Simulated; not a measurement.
CaIn: how the energy converges with the cutoff

CaIn, Pm-3m, a = 3.843 Å. The structure is a Materials Project entry; whether it is the stable form wasn't checked. The program: PBE, PAW, cutoff varied, Γ-centred 12×12×12 mesh on 2 atoms, Gaussian smearing 0.10 eV; no spin polarisation. Single points at one geometry, the cutoff alone changed; ΔE is the energy at zero smearing over the run at 600 eV (runs within 0.3 meV/atom of it are left out). The runs up to 350 eV lie under the cutoff recommended for these PAW datasets.

| cutoff (eV) | ΔE (meV/atom) |
| --- | --- |
| 200 | 4731.20 |
| 250 | 570.12 |
| 300 | ? |
| 350 | 2.22 |
| 420 | 0.77 |

Assume ΔE falls exponentially with the cutoff, fit y = ln ΔE against x, the cutoff in eV, to the other rows, and predict the missing value.

y = 8.462, 6.346, 0.798, -0.261. Means x = 305.0, y = 3.8363; Σ(Δx)² = 29300, ΣΔxΔy = -1232; the slope is their ratio. y = 16.66 − 0.04204 x, a factor of ten per 55 eV. At 300 eV this gives ΔE = 57.28 meV/atom. The run gave 43.13, a ratio of 1.33. Between neighbouring rows the decay runs from a factor of ten per 39 eV to one per 152 eV, so one exponential is only a rough guide. The fast fall gives way to a slow tail.

Run times: 7 of the runs behind this (PBE single point; inputs of 2 atoms) took 1.1 to 3.5 s of wall time each (median 1.6 s), on 2 threads (processor not recorded). The program was a development build.
